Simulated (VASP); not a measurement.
# BaO, G0W0 on PBE: which settings are enough?

BaO, Fm-3m (no. 225), 2 atoms in the cell. PBE, GW; PAW potentials Ba_sv_GW, O_GW (PBE set). VASP 6.6.1.

Wanted: quasiparticle gap at the zone centre within 0.03 eV; correction of the gap between the band edges on the mesh within 0.03 eV.

GW scheme: G0W0; Iterations: 1.

Correction of the gap between the band edges on the mesh: the quasiparticle gap less the starting one, each between the band edges on the mesh, wherever they lie.

POSCAR:
```
BaO
1.0
    0.0000000000      2.7500000000      2.7500000000
    2.7500000000      0.0000000000      2.7500000000
    2.7500000000      2.7500000000      0.0000000000
Ba O
1 1
Direct
    0.0000000000      0.0000000000      0.0000000000
    0.5000000000      0.5000000000      0.5000000000
```

The series start from Grid for exchange (PRECFOCK): Normal; Response cutoff (eV): 100; Band count (at most all that the basis holds): filled + 1.5 x plane waves under ENCUTGW; Orbital cutoff (eV): 500; k mesh: 3 3 3; Frequency points: 48; Groups of k points: 4. Each series keeps the choices made before it, and each single choice may use up half of a tolerance. Times cover all steps of a run.

## Grid for exchange (PRECFOCK)

| Grid for exchange (PRECFOCK) | Quasiparticle gap at the zone centre (eV) | Correction of the gap between the band edges on the mesh (eV) | Time (s) |
|---|---|---|---|
| Normal | 5.201 | 1.047 | 26 |
| Fast | 5.195 | 1.042 | 20 |
| Low | 5.195 | 1.042 | 18 |

Chosen: Normal; no other choice that stays within half of the tolerance saves 30 % of the time.

## Response cutoff (eV)

| Response cutoff (eV) | Quasiparticle gap at the zone centre (eV) | Correction of the gap between the band edges on the mesh (eV) | Time (s) |
|---|---|---|---|
| 75 | 5.113 | 0.993 | 21 |
| 100 | 5.201 | 1.047 | 26 |
| 130 | 5.283 | 1.113 | 28 |
| 160 | 5.339 | 1.171 | 37 |
| 200 | 5.389 | 1.230 | 47 |
| 250 | 5.430 | 1.279 | 61 |
| 300 (reference) | 5.459 | 1.316 | 114 |

Chosen: 300; the next looser run is off by more than half of the tolerance, so convergence isn't shown beyond this value.

## Band count (at most all that the basis holds)

| Band count (at most all that the basis holds) | Quasiparticle gap at the zone centre (eV) | Correction of the gap between the band edges on the mesh (eV) | Time (s) |
|---|---|---|---|
| filled + 0.15 x plane waves under ENCUTGW | 5.227 | 1.057 | 32 |
| filled + 0.3 x plane waves under ENCUTGW | 5.329 | 1.156 | 38 |
| filled + 0.6 x plane waves under ENCUTGW | 5.414 | 1.258 | 62 |
| filled + 1.0 x plane waves under ENCUTGW | 5.451 | 1.306 | 80 |
| filled + 1.5 x plane waves under ENCUTGW | 5.459 | 1.316 | 114 |
| filled + 2.0 x plane waves under ENCUTGW (reference) | 5.465 | 1.322 | 124 |

Chosen: filled + 1.5 x plane waves under ENCUTGW, the loosest value from which every tighter one stays within half of the tolerance.

## Orbital cutoff (eV)

| Orbital cutoff (eV) | Quasiparticle gap at the zone centre (eV) | Correction of the gap between the band edges on the mesh (eV) | Time (s) |
|---|---|---|---|
| 450 | 5.454 | 1.313 | 106 |
| 500 | 5.459 | 1.316 | 114 |
| 600 | 5.459 | 1.317 | 109 |
| 700 (reference) | 5.459 | 1.318 | 179 |

Chosen: 450.

## k mesh

| k mesh | Quasiparticle gap at the zone centre (eV) | Correction of the gap between the band edges on the mesh (eV) | Time (s) |
|---|---|---|---|
| 2 2 2 | 5.121 | 0.930 | 44 |
| 3 3 3 | 5.454 | 1.313 | 106 |
| 4 4 4 | 5.521 | 1.316 | 359 |
| 6 6 6 (reference) | 5.528 | 1.329 | 2344 |

Chosen: 4 4 4.

## Frequency points

| Frequency points | Quasiparticle gap at the zone centre (eV) | Correction of the gap between the band edges on the mesh (eV) | Time (s) |
|---|---|---|---|
| 8 | 5.609 | 1.590 | 1230 |
| 16 | 5.726 | 1.646 | 1810 |
| 32 | 5.579 | 1.353 | 398 |
| 48 | 5.521 | 1.316 | 359 |
| 72 | 5.496 | 1.299 | 376 |
| 96 (reference) | 5.491 | 1.289 | 347 |

Chosen: 72.

Taking the looser value saves no time here.

The choices weren't compared together with a run at all the tightest settings, so their joint error isn't shown.

## The input

INCAR.step1:
```
PREC = Accurate ; ENCUT = 450
ISMEAR = 0 ; SIGMA = 0.05
LASPH = True ; LREAL = False
GGA = PE ; ALGO = Normal
EDIFF = 1E-8 ; NELM = 150
LWAVE = True ; LCHARG = False
KPAR = 4
```

INCAR.step2, as INCAR.step1 but for:
```
- ALGO = Normal
- NELM = 150
+ ALGO = Exact
+ NELM = 1
+ ISTART = 1
+ NBANDS = 744
+ LOPTICS = True
```

INCAR.step3:
```
PREC = Accurate ; ENCUT = 450
ISMEAR = 0 ; SIGMA = 0.05
LASPH = True ; LREAL = False
GGA = PE ; ALGO = EVGW0
NBANDS = 744 ; NBANDSGW = 12
ENCUTGW = 300 ; NOMEGA = 72
PRECFOCK = Normal ; ISTART = 1
LWAVE = False ; LCHARG = False
NELMGW = 1 ; KPAR = 4
```

KPOINTS:
```
Automatic mesh
0
Gamma
  4 4 4
  0 0 0
```

Commands (each step's output is kept before the next begins):
```
cat potpaw_PBE.64/Ba_sv_GW/POTCAR potpaw_PBE.64/O_GW/POTCAR > POTCAR
cp INCAR.step1 INCAR
mpirun -np 4 vasp_std > vasp.out
cp INCAR.step2 INCAR
mpirun -np 4 vasp_std > vasp.out
cp INCAR.step3 INCAR
mpirun -np 4 vasp_std > vasp.out
```

The chosen input took VASP 6.6.1 376 s on 4 cores (Intel Xeon Platinum 8559C (Emerald Rapids)), a shared host.

## An input that fails: no orbitals written

It runs to its end, but against the unchanged starting input it is off by 0.123 eV in the quasiparticle gap at the zone centre, 0.180 eV in the correction of the gap between the band edges on the mesh.

Changes against the starting input:
```
(step 2)
- LWAVE = True
+ LWAVE = False
```
